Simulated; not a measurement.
Crystal: MgPd.

```
Pd Mg
1.0
     3.16000    0.00000    0.00000
     0.00000    3.16000    0.00000
     0.00000    0.00000    3.16000
Pd Mg
1 1
Direct
  0.50000 0.50000 0.50000
  0.00000 0.00000 0.00000
```

Base run:

* Program: an electronic-structure code
* Functional: LDA
* Potentials or basis: all-electron LAPW, scalar-relativistic
* Cutoff: 219 eV (chosen from the basis error)
* Basis error allowed: 0.001 eV/atom
* k mesh: 8 × 8 × 8
* Occupations: gaussian, width 0.1 eV
* Spin: no spin polarisation

Its results: band gap on the k mesh none (metal or under the smearing width); pressure -5.4 GPa.

The run is repeated on the same cell with these changes: functional from LDA to PBE; occupations from gaussian, width 0.1 eV to gaussian, width 0.02 eV. What comes out?

Band gap on the k mesh none (metal or under the smearing width); pressure 2.7 GPa.

Wall-clock times with 2 atoms in the input: LDA single point, 5.9 s; PBE single point, 6.1 s. They ran on one thread of Arm Neoverse V1. Each time covers all that its run computed. The hosts were shared, so the times are rough. The program was a development build.
